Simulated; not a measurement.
**Na-23 nuclear quadrupole resonance in NaCSN**

Cell: a Materials Project structure (computed, not necessarily an observed phase).

Space group Pnma (No. 62); a = 14.3504, b = 4.1170, c = 5.7937 Å.

| site | Wyckoff | site symmetry | x | y | z |
| --- | --- | --- | --- | --- | --- |
| Na | 4c | .m. | 0.6217 | 0.7500 | 0.6537 |
| C | 4c | .m. | 0.8736 | 0.7500 | 0.5592 |
| S | 4c | .m. | 0.1775 | 0.2500 | 0.1886 |
| N | 4c | .m. | 0.4089 | 0.7500 | 0.1264 |

One atom of each set is listed.

Computed with an electronic-structure code: DFT, PBE, plane waves and PAW, scalar-relativistic, 420 eV cutoff, Γ-centred 2×7×5 k-points, Fermi–Dirac smearing 0.02 eV.

Na-23: I = 3/2, Q = 104.0 mb (year-2017 value). Static lattice, zero field.

Question: Predict the zero-field Na-23 lines of each site.

Answer: For I = 3/2 there is one line, ν = (|C_Q|/2)(1 + η²/3)^½.

```tsv
site	atoms	V_zz (10²¹ V/m²)	C_Q (MHz)	η	line frequencies (MHz)
Na	4	1.13	2.85	0.84	1.58
```

The largest force is 0.5 eV/Å, so the atoms aren't at the calculated equilibrium and relaxing them would move these values.

The run behind this (16 atoms in its input) needed 21 s (wall time) on one thread of Intel Xeon 6975P-C (Granite Rapids). Command: `dft run input.yaml --threads 1 --pin off --max-ram 2560MiB --backend cpu --events-out ev --progress --plain --runs-dir out`. The host was shared, and the program was a development build.
